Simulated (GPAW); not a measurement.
AlRh:

```
CELL_PARAMETERS angstrom
2.97732 0.00000 0.00000
0.00000 2.97732 0.00000
0.00000 0.00000 2.97732
ATOMIC_POSITIONS crystal
Rh 0.50000 0.50000 0.50000
Al 0.00000 0.00000 0.00000
```

The cell comes from a database or a generator and needn't be the stable form of this composition.

| Item | Value |
| --- | --- |
| Program | GPAW 26.7.0 |
| Task | relaxation of cell and atoms |
| Functional | LDA |
| Potentials or basis | the program's PAW data sets (release 1.2.1) made for this functional |
| Cutoff | 600 eV |
| Basis | pw |
| k mesh | 9 × 9 × 9 |
| Occupations | fermi-dirac, width 0.05 eV |
| Spin | no spin polarisation |
| Hubbard terms | Rh d U = 5 eV |

At the start: pressure -10.4 GPa; volume 13.20 Å³/atom.

**Question.** How do energy, volume and symmetry change on relaxing?

**Answer.** Over 4 steps the energy falls by 22.5 meV/atom and the volume is 12.53 Å³/atom (-5.0 %); space group Pm-3m (No. 221, to 0.05 Å).

The path:
```tsv
step	energy change (eV)	largest force (eV/Å)	pressure (GPa)	volume (Å³)
1	0.0000	0.0000	-10.37	26.39
2	-0.0259	0.0000	-6.98	25.91
3	-0.0448	0.0000	0.53	25.00
4	-0.0449	0.0000	-0.02	25.07
```

Final structure:
```xyz
2
Lattice="2.9266 0.0000 0.0000 0.0000 2.9266 0.0000 0.0000 0.0000 2.9266" Properties=species:S:1:pos:R:3 pbc="T T T"
Rh    1.4633    1.4633    1.4633
Al    0.0000    0.0000    0.0000
```

Caveat: the real-space grid changes only in steps as the cell moves; U without spin polarisation on a metal has little footing; the U is typed as a test and isn't derived for this compound.

The LDA+U cell relaxation behind this (2 atoms in its input) needed 37 s of wall time on one thread of Arm Neoverse V2. The host was shared, so the time is rough.
